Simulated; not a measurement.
Stationary points along a deformation path in Rb$_{2}$HgO$_{2}$

All numbers below come from an electronic-structure code, DFT PBE, scalar-relativistic, plane waves, PAW. Settings: plane waves to 420 eV, k-mesh 10×10×10 (Γ-centred), Gaussian smearing 0.05 eV. Spin–orbit coupling is left out, which can shift energies with elements as heavy as these. No spin polarisation. Energies are free energies at this smearing, counted from the undisturbed cell; pressure is positive in compression.

The undisturbed cell (as given, not relaxed at this level; it stands at 2.2 GPa, and it needn't be the usual structure):

```
Rb Hg O
1.0
    -2.06500    2.06500    7.09500
     2.06500   -2.06500    7.09500
     2.06500    2.06500   -7.09500
Rb Hg O
2 1 2
Cartesian
  0.0000 0.0000 4.7962
  0.0000 0.0000 9.3938
  0.0000 0.0000 0.0000
  0.0000 0.0000 1.9582
  0.0000 0.0000 12.2318
```

At fixed volume and fractional coordinates, lengths along (0.000, 0.000, 1.000) are scaled against those across it; ρ is that ratio over its starting value. V = 24.204 Å³/atom. Δσ is the stress along the axis less the mean stress across it (compression positive).

```csv
ρ,ΔE (meV/atom),Δσ (GPa),space group
0.850,309.2,41.07,I4/mmm
0.920,78.6,18.16,I4/mmm
1.000,0.0,1.68,I4/mmm
1.100,46.3,-10.32,I4/mmm
1.200,168.2,-16.97,I4/mmm
```

Q: How does the stress give the slope of the energy, and where is the energy stationary?

A: Along the path d ln(length) is 2/3 d ln ρ on the axis and −1/3 d ln ρ across it, so dE/d ln ρ = −(2/3) V Δσ: the energy falls with ρ where Δσ is positive. Δσ vanishes or changes sign between ρ = 1.000 and 1.100, a minimum (near 1.01 by linear interpolation). Pairs of stationary points between two samples would go unseen, and could change a minimum read from distant neighbours into a maximum.

Q: Integrate that slope from ρ = 1 to 0.850 by the trapezoid rule.

A: With V/N in Å³ and 1 eV/Å³ = 160.2 GPa the slopes at ρ = 1.000, 0.920, 0.850 are -170, -1828, -4137 meV/atom per unit of ln ρ. The steps add 83.3 + 236.0 = 319.3 meV/atom, against 309.2 from the energies; the trapezoid rule misses the curvature of the slope within each step.

Forces appear on the atoms along this scan, and letting them relax would lower the energy and soften the response.

Run times: 5 of the runs behind this (PBE single point; inputs of 5 atoms) needed 34 to 37 s of wall time each (median 35 s), on one thread (processor not recorded). The program was a development build.
